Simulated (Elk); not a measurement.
# Ga in Elk: band structure with LDA

Aim: the band structure of Ga with LDA.

Everything below comes from runs of Elk 11.2.3 (patched build). Logs are shortened: lines on timing, memory, paths and dates and some standing lists are left out, and cuts for length are marked.

**1. The cell of the first run**

The cell holds a slab with vacuum, 5 atoms: a = 2.808 Å, b = 2.985 Å, c = 24.504 Å, α = 90.00°, β = 90.00°, γ = 118.06°.

**2. Band structure, LDA (the (1 0 1) slab of Ga, cut from the database cell, not relaxed)**

Contents of elk.in:

```
tasks
  0
  21

xctype
  3

rgkmax
  8.0

gmaxvr
  14.0

lmaxapw
  9

lmaxo
  8

nrmtscf
  1.5

nempty
  8

epspot
  1e-06

epsengy
  1e-05

maxscl
  120

stype
  3

swidth
  0.001837466

tforce
  .true.

plot1d
  12 80
  0.0 0.0 0.0
  -0.6420254632 0.3210127316 0.0
  -0.5 0.0 0.0
  -0.5 0.0 0.5
  -0.6420254632 0.3210127316 0.5
  0.0 0.0 0.5
  0.0 0.0 0.0
  0.0 -0.5 0.0
  -0.3579745368 -0.3210127316 0.0
  -0.3579745368 -0.3210127316 0.5
  0.0 -0.5 0.5
  0.0 -0.5 0.0

sppath
  './'

avec
  5.30635095795 0.00000000000 0.00000000000
  -2.65317547897 4.97814875409 0.00000000000
  0.00000000000 0.00000000000 46.30550707954

atoms
  1
  'Ga.in'
  5
  0.2840509264 0.5681018529 0.3060747377   0.000 0.000 0.000
  0.5681018529 0.1362037057 0.4030373689   0.000 0.000 0.000
  0.8521527793 0.7043055586 0.5000000000   0.000 0.000 0.000
  0.1362037057 0.2724074115 0.5969626311   0.000 0.000 0.000
  0.4202546322 0.8405092644 0.6939252623   0.000 0.000 0.000

ngridk
  9 9 1
```

Contents of Ga.in:

```
 'Ga'                                       : spsymb
 'gallium'                                  : spname
  -31.0000                                  : spzn
   127097.2539                              : spmass
  0.359211E-06    2.4000    55.5610    500    : rminsp, rmt, rmaxsp, nrmt
  11                                        : nstsp
   1   0   1   2.00000  T                   : nsp, lsp, ksp, occsp, spcore
   2   0   1   2.00000  T
   2   1   1   2.00000  T
   2   1   2   4.00000  T
   3   0   1   2.00000  T
   3   1   1   2.00000  T
   3   1   2   4.00000  T
   3   2   2   4.00000  F
   3   2   3   6.00000  F
   4   0   1   2.00000  F
   4   1   1   1.00000  F
   1                                        : apword
    0.1500   0  F                           : apwe0, apwdm, apwve
   0                                        : nlx
   4                                        : nlorb
   0   2                                    : lorbl, lorbord
    0.1500   0  F                           : lorbe0, lorbdm, lorbve
    0.1500   1  F
   1   2                                    : lorbl, lorbord
    0.1500   0  F                           : lorbe0, lorbdm, lorbve
    0.1500   1  F
   2   2                                    : lorbl, lorbord
    0.1500   0  F                           : lorbe0, lorbdm, lorbve
    0.1500   1  F
   2   2                                    : lorbl, lorbord
    0.1500   0  F                           : lorbe0, lorbdm, lorbve
   -0.7036   0  T
```

Potentials or basis: APW+lo.

Started as:

```sh
$ OMP_NUM_THREADS=8 elk
```

INFO.OUT:

```text
┌─────────────────────────┐
│ Elk code version 11.2.3 │
└─────────────────────────┘

All units are atomic (Hartree, Bohr, etc.)

┌─────────────────────────────────────────────────┐
│ Ground-state run starting from atomic densities │
└─────────────────────────────────────────────────┘

Lattice vectors :
   5.306350958       0.000000000       0.000000000
  -2.653175479       4.978148754       0.000000000
   0.000000000       0.000000000       46.30550708

Reciprocal lattice vectors :
   1.184087777      0.6310764922      -0.000000000
   0.000000000       1.262152984       0.000000000
   0.000000000      -0.000000000      0.1356898068

Unit cell volume      :    1223.197218
Brillouin zone volume :   0.2027884055

Muffin-tin inner radius fraction :   0.1000000000E-01

Nuclei treated as point charges

Species : 1 (Ga)
 parameters loaded from : Ga.in
 name : gallium
 nuclear charge    :   -31.00000000
 electronic charge :    31.00000000
 atomic mass :    127097.2539
 muffin-tin radius :    2.400000000
 number of radial points in muffin-tin :    749
 inner part over the whole radius :   0.9932386014E-02
 number on inner part of muffin-tin    :    535
 approximate nuclear radius :   0.7562051033E-04
 number of mesh points to nuclear radius :    268
 atomic positions (lattice), magnetic fields (Cartesian) :
  1 :   0.43189815  0.36379629  0.30607474    0.00000000  0.00000000  0.00000000
  2 :  -0.28405093 -0.06810185  0.40303737    0.00000000  0.00000000  0.00000000
  3 :   0.00000000  0.50000000  0.50000000    0.00000000  0.00000000  0.00000000
  4 :   0.28405093  0.06810185 -0.40303737    0.00000000  0.00000000  0.00000000
  5 :  -0.43189815 -0.36379629 -0.30607474    0.00000000  0.00000000  0.00000000

Total number of atoms per unit cell :    5
Total muffin-tin volume :    289.5291790
 ratio of muffin-tin to unit cell volume :   0.2366986898

Spin treatment :
 spin-unpolarised

Number of Bravais lattice symmetries :    8
Number of crystal symmetries         :    4
Crystal has inversion symmetry
Real symmetric eigensolver will be used

k-point grid :      9     9     1
k-point offset :    0.000000000       0.000000000       0.000000000
k-point set is reduced with full crystal symmetry group
Total number of k-points :       25

Muffin-tin radius times maximum |G+k| :    8.000000000
 using average radius
Maximum |G+k| for APW functions       :    3.333333333
Maximum (1/2)|G+k|²                   :    5.555555556
Maximum |G| for potential and density :    14.00000000
Constant for pseudocharge density :    8
 order of it for each species :   15
 order of it for pair densities of each species (exact exchange by exxq0 0: 17) :   13
Radial integration step length :    1

G-vector grid sizes :     24    27   210
Number of G-vectors :    56735

Maximum angular momentum used for
 APW functions            :    9
 outer part of muffin-tin :    8
 inner part of muffin-tin :    2

Total nuclear charge    :   -155.0000000
Total core charge       :    90.00000000
Total valence charge    :    65.00000000
Total excess charge     :    0.000000000
Total electronic charge :    155.0000000

Effective Wigner radius, rₛ :    1.235071383

Number of empty states         :     40
Total number of valence states :     73
Total number of core states    :     90

Third-order local-orbitals added for an l without core states : T
Total number of local-orbitals :     95

Exchange-correlation functional :      3     0     0
 Perdew-Wang/Ceperley-Alder, Phys. Rev. B 45, 13244 (1992)
 gradient requirement :    0
 local density approximation (LDA)

Smearing type :    3
[... 16 lines left out ...]

Energies :
 Fermi                       :    -0.50053204993482E-01
 sum of occupied eigenvalues :     -5606.3616359125
 electron kinetic            :      9887.3584818658
 core electron kinetic       :      9220.3867979478
 Coulomb                     :     -19232.132368083
 Coulomb potential           :     -14985.284293898
 nuclear-nuclear             :      4662.7348354677
 electron-nuclear            :     -32821.708681980
 Madelung                    :     -11739.490221134
 xc potential                :     -508.43582387994
 exchange                    :     -349.94457446250
 correlation                 :     -13.850331334384
 electron entropic           :    -0.73059606162031E-03
 total energy                :     -9708.5695226100

Density of states at Fermi energy :    61.73354661
 (states/Hartree/unit cell)

Estimated indirect band gap :   0.4055713527E-02
 from k-point 16 to k-point 17
Estimated direct band gap   :   0.9929188978E-02
 at k-point 17

Charges :
 core                        :    90.00000000
 valence                     :    65.00000000
 interstitial                :    6.942156276
 muffin-tins (core leakage)
  species : 1 (Ga)
   atom 1                    :    29.51534486     (  0.8002532468E-03)
   atom 2                    :    29.67339449     (  0.8124182651E-03)
   atom 3                    :    29.68036502     (  0.8125463830E-03)
   atom 4                    :    29.67339449     (  0.8124182651E-03)
   atom 5                    :    29.51534486     (  0.8002532468E-03)
 total in muffin-tins        :    148.0578437
 total calculated charge     :    154.9959171
 total charge                :    155.0000000
 error                       :   0.4082853196E-02

┌─────────────────┐
│ Loop number : 2 │
└─────────────────┘

Energies :
 Fermi                       :    -0.47876641055882E-01
 sum of occupied eigenvalues :     -5606.1096465967
 electron kinetic            :      9886.7899295353
 core electron kinetic       :      9220.0396329211
 Coulomb                     :     -19232.283990702
 Coulomb potential           :     -14988.318975956
 nuclear-nuclear             :      4662.7348354677
 electron-nuclear            :     -32818.975086596
 Madelung                    :     -11738.124502724
 xc potential                :     -504.58060017613
 exchange                    :     -349.95231456603
 correlation                 :     -13.850401898315
 electron entropic           :    -0.71320657245044E-03
 total energy                :     -9709.2974908376

Density of states at Fermi energy :    59.63823822
 (states/Hartree/unit cell)

Estimated indirect band gap :   0.4201101353E-02
 from k-point 16 to k-point 17
Estimated direct band gap   :   0.1002342008E-01
 at k-point 17

Charges :
 core                        :    90.00000000
 valence                     :    65.00000000
 interstitial                :    6.943979544
 muffin-tins (core leakage)
  species : 1 (Ga)
   atom 1                    :    29.52509102     (  0.7995524464E-03)
   atom 2                    :    29.66826183     (  0.8117133165E-03)
   atom 3                    :    29.66931474     (  0.8118527486E-03)
   atom 4                    :    29.66826183     (  0.8117133165E-03)
   atom 5                    :    29.52509102     (  0.7995524464E-03)
 total in muffin-tins        :    148.0560205
 total calculated charge     :    154.9959208
 total charge                :    155.0000000
 error                       :   0.4079241564E-02

RMS change in Kohn-Sham potential (target) :   0.1299701299     (  0.1000000000E-05)
Absolute change in total energy (target)   :   0.7279682276     (  0.1000000000E-04)

[... 17 loops left out; their totals and residuals stand in TOTENERGY.OUT and RMSDVS.OUT ...]

┌──────────────────┐
│ Loop number : 20 │
└──────────────────┘

Energies :
 Fermi                       :     0.28717249939541E-01
 sum of occupied eigenvalues :     -5597.8093743319
 electron kinetic            :      9894.7101892659
 core electron kinetic       :      9221.4789467637
 Coulomb                     :     -19237.176152178
 Coulomb potential           :     -15010.235155130
 nuclear-nuclear             :      4662.7348354677
 electron-nuclear            :     -32806.806172271
 Madelung                    :     -11732.058574613
 xc potential                :     -482.28440846750
 exchange                    :     -350.30352208825
 correlation                 :     -13.857776920149
 electron entropic           :    -0.83879107248729E-03
 total energy                :     -9706.6281007117

Density of states at Fermi energy :    75.36928339
 (states/Hartree/unit cell)

Estimated indirect band gap :   0.6568027205E-03
 from k-point 16 to k-point 4
Estimated direct band gap   :   0.9725287784E-02
 at k-point 23

Charges :
 core                        :    90.00000000
 valence                     :    65.00000000
 interstitial                :    6.913258704
 muffin-tins (core leakage)
  species : 1 (Ga)
   atom 1                    :    29.57864106     (  0.7671110371E-03)
   atom 2                    :    29.64489819     (  0.7725921351E-03)
   atom 3                    :    29.63966280     (  0.7722858675E-03)
   atom 4                    :    29.64489819     (  0.7725921351E-03)
   atom 5                    :    29.57864106     (  0.7671110371E-03)
 total in muffin-tins        :    148.0867413
 total calculated charge     :    154.9961081
 total charge                :    155.0000000
 error                       :   0.3891927397E-02

RMS change in Kohn-Sham potential (target) :   0.1249794202E-06 (  0.1000000000E-05)
Absolute change in total energy (target)   :   0.1365031494E-05 (  0.1000000000E-04)

Convergence targets achieved

┌──────────────────┐
│ Loop number : 21 │
└──────────────────┘

Energies :
 Fermi                       :     0.28717220181964E-01
 sum of occupied eigenvalues :     -5597.8093808970
 electron kinetic            :      9894.7101788444
 core electron kinetic       :      9221.4789409654
 Coulomb                     :     -19237.176150629
 Coulomb potential           :     -15010.235133822
 nuclear-nuclear             :      4662.7348354677
 electron-nuclear            :     -32806.806190443
 Madelung                    :     -11732.058583718
 xc potential                :     -482.28442591943
 exchange                    :     -350.30352209916
 correlation                 :     -13.857776923148
 electron entropic           :    -0.83879109625844E-03
 total energy                :     -9706.6281095977

Density of states at Fermi energy :    75.36928817
 (states/Hartree/unit cell)

Estimated indirect band gap :   0.6567968200E-03
 from k-point 16 to k-point 4
Estimated direct band gap   :   0.9725289033E-02
 at k-point 23

Charges :
 core                        :    90.00000000
 valence                     :    65.00000000
 interstitial                :    6.913258555
 muffin-tins (core leakage)
  species : 1 (Ga)
   atom 1                    :    29.57864103     (  0.7671110266E-03)
   atom 2                    :    29.64489823     (  0.7725921250E-03)
   atom 3                    :    29.63966293     (  0.7722858557E-03)
   atom 4                    :    29.64489823     (  0.7725921250E-03)
   atom 5                    :    29.57864103     (  0.7671110266E-03)
 total in muffin-tins        :    148.0867414
 total calculated charge     :    154.9961081
 total charge                :    155.0000000
 error                       :   0.3891927340E-02

┌──────────────────────────────┐
│ Self-consistent loop stopped │
└──────────────────────────────┘

Warning : core states of species 1 leak from the muffin-tin :   0.7725921250E-03

Wrote STATE.OUT

Forces :
 species :    1 (Ga)
  atom :    1
   Hellmann-Feynman          :     0.00000000    0.02277888   -0.09328106
   IBS                       :    -0.00000000   -0.02257686    0.09289043
   total force               :     0.00000000    0.00020203   -0.00039063
   total magnitude           :     0.00043978
  atom :    2
   Hellmann-Feynman          :    -0.00000000   -0.04129582   -0.05590341
   IBS                       :     0.00000000    0.04105177    0.05742346
   total force               :    -0.00000000   -0.00024405    0.00152005
   total magnitude           :     0.00153952
  atom :    3
   Hellmann-Feynman          :     0.00000000    0.00000000    0.00000000
   IBS                       :    -0.00000000    0.00000000    0.00000000
   total force               :    -0.00000000    0.00000000    0.00000000
   total magnitude           :     0.00000000
  atom :    4
   Hellmann-Feynman          :     0.00000000    0.04129582    0.05590341
   IBS                       :    -0.00000000   -0.04105177   -0.05742346
   total force               :     0.00000000    0.00024405   -0.00152005
   total magnitude           :     0.00153952
  atom :    5
   Hellmann-Feynman          :    -0.00000000   -0.02277888    0.09328106
   IBS                       :     0.00000000    0.02257686   -0.09289043
   total force               :    -0.00000000   -0.00020203    0.00039063
   total magnitude           :     0.00043978
```

It took 57 s on 8 threads of Arm Neoverse V1, shared host; peak memory 0.63 GiB.

What came out:

```
Free energy                          : -264130.8066 eV
Largest force                        : 0.079 eV/Å
Band gap along the path              : none (metal or under the smearing width)
Density of states at the Fermi level : 2.77 states/eV per cell
```

Forces in eV/Å, atoms in the order of the input:
```
Ga   0.000  0.010 -0.020
Ga   0.000 -0.013  0.078
Ga   0.000  0.000  0.000
Ga   0.000  0.013 -0.078
Ga   0.000 -0.010  0.020
```

Levels at the corners of the path, in eV from the Fermi level:
| point | band 32 | band 33 | band 34 | band 35 | band 36 | band 37 |
| --- | --- | --- | --- | --- | --- | --- |
| Γ | -0.89 | 1.66 | 3.46 | 4.38 | 4.45 | 6.37 |
| X | -1.58 | -1.02 | -1.01 | 0.11 | 0.29 | 0.40 |
| S | -1.68 | -1.66 | -0.22 | 0.13 | 2.75 | 3.26 |
| R | -1.68 | -1.66 | -0.22 | 0.13 | 2.75 | 3.26 |
| A | -1.58 | -1.02 | -1.01 | 0.11 | 0.29 | 0.40 |
| Z | -0.89 | 1.65 | 3.54 | 3.95 | 5.27 | 5.36 |
| Γ | -0.89 | 1.66 | 3.46 | 4.38 | 4.45 | 6.37 |
| Y | -2.46 | -2.18 | -0.76 | -0.50 | 2.24 | 2.59 |
| X1 | -1.58 | -1.02 | -1.01 | 0.11 | 0.29 | 0.40 |
| A1 | -1.58 | -1.02 | -1.01 | 0.11 | 0.29 | 0.40 |
| T | -2.46 | -2.18 | -0.76 | -0.50 | 2.24 | 2.59 |
| Y | -2.46 | -2.18 | -0.76 | -0.50 | 2.24 | 2.59 |

Caveat: with lmaxo under 10 this program's forces and energies of distorted or low-symmetry cells aren't converged; some core charge leaks from the spheres.
